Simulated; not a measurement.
Pressure against volume: AgBr

```
Ag Br
1.0
     0.00000    2.89217    2.89217
     2.89217    0.00000    2.89217
     2.89217    2.89217    0.00000
Ag Br
1 1
Direct
  0.00000 0.00000 0.00000
  0.50000 0.50000 0.50000
```

The cell is the one relaxed in the Materials Project (mp-23231), not relaxed further here; entries there can be hypothetical.

Methods: DFT, r2SCAN, all-electron LAPW, scalar-relativistic; DFT, r2SCAN, PAW with the program's default frozen-core files, scalar-relativistic.

For LAPW: a Γ-centred 7×7×7 k mesh, Fermi–Dirac smearing of 0.02 eV, basis error target 1 meV/atom, no spin polarisation. PAW takes a cutoff of 500 eV at this cell (files made with PBE, cores remade for this functional). The runs share mesh, smearing and spin set-up. Plane-wave (PAW) pressures include the program's estimate of the Pulay term.

The cell above is scaled evenly, with fractional coordinates and shape held.

| V/V(cell) | V (Å³/atom) | P, LAPW (GPa) | P, PAW (GPa) | gap on the k mesh, LAPW (eV) |
| --- | --- | --- | --- | --- |
| 0.9500 | 22.982 | 2.69 | 2.68 | 1.38 |
| 0.9750 | 23.587 | 1.25 | 1.24 | 1.37 |
| 1.0000 | 24.192 | 0.02 | 0.01 | 1.37 |
| 1.0250 | 24.797 | -1.03 | -1.04 | 1.36 |
| 1.0500 | 25.402 | ? | ? | ? |

(1) Fill in the row V/V(cell) = 1.0500.

(2) What do Birch–Murnaghan fits to the pressures give?

## Answers

(1) P, LAPW (GPa) = -1.93, P, PAW (GPa) = -1.94, gap on the k mesh, LAPW (eV) = 1.37.

(2) LAPW: V0 = 24.20 Å³/atom, B0 = 45 GPa, B0′ = 5.2; PAW: V0 = 24.20 Å³/atom, B0 = 45 GPa, B0′ = 5.2.

Timing: 10 timed runs behind this (inputs of 2 atoms) took 8.3 to 30 s of wall time each (median 13 s), on one thread of Arm Neoverse N1. Launch command: `dft run input.yaml --threads 1 --pin off --max-ram 2048MiB --backend cpu --events-out ev --progress --plain --runs-dir out`. The hosts were shared, so the times are rough. The program was a development build.
